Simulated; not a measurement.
**ZrO2: Field gradients at the nuclei**

The cell is a computed structure from the Materials Project (it need not be an observed phase), atoms as given.

```cif
data_ZrO2
_symmetry_space_group_name_H-M 'Pca2_1'
_symmetry_Int_Tables_number 29
_cell_length_a 5.2834
_cell_length_b 5.0747
_cell_length_c 5.1011
_cell_angle_alpha 90.000
_cell_angle_beta 90.000
_cell_angle_gamma 90.000
loop_
_atom_site_label
_atom_site_type_symbol
_atom_site_symmetry_multiplicity
_atom_site_Wyckoff_symbol
_atom_site_fract_x
_atom_site_fract_y
_atom_site_fract_z
Zr Zr 4 a 0.0303 0.7335 0.7491
O5 O 4 a 0.2299 0.4633 0.5008
O6 O 4 a 0.3650 0.9326 0.6061
```

One atom of each set is listed.

Level of theory: DFT, PBE, plane waves and PAW, scalar-relativistic, 420 eV cutoff, Γ-centred 4×4×4 k-points, Fermi–Dirac smearing 0.02 eV.

C_Q = eQV_zz/h, which is 24.18 MHz for Q = 1 b and V_zz = 10²¹ V/m²; η = (V_xx − V_yy)/V_zz. ν_Q = 3|C_Q|/[2I(2I − 1)].

⁹¹Zr: I = 5/2, Q = -176.0 mb; 17O: I = 5/2, Q = -25.58 mb. Q values from Pyykkö, Mol. Phys. 116, 1328 (2018).

(1) Which values are expected at the nuclei?

Answers

(1) 

```tsv
site	atoms	first shell	C_Q (MHz)	η	ν_Q (MHz)
Zr	4	7 O at 2.04–2.27 Å	17.2	0.85	2.58
O5	4	4 Zr at 2.13–2.27 Å	-1.23	0.14	0.185
O6	4	3 Zr at 2.04–2.16 Å; also 1 Zr at 3.25 Å	1.53	0.61	0.230
```

Without spin–orbit coupling (the program notes it for Zr) the gradients can shift by some per cent, and by up to a factor of two, as the program warns.

Time and hardware: the run behind this (12 atoms in its input) took 28 s (wall time) on one thread of Arm Neoverse V1. The command was `dft run input.yaml --threads 1 --pin off --max-ram 2560MiB --backend cpu --events-out ev --progress --plain --runs-dir out`. The host was shared with other jobs. The program was a development build.
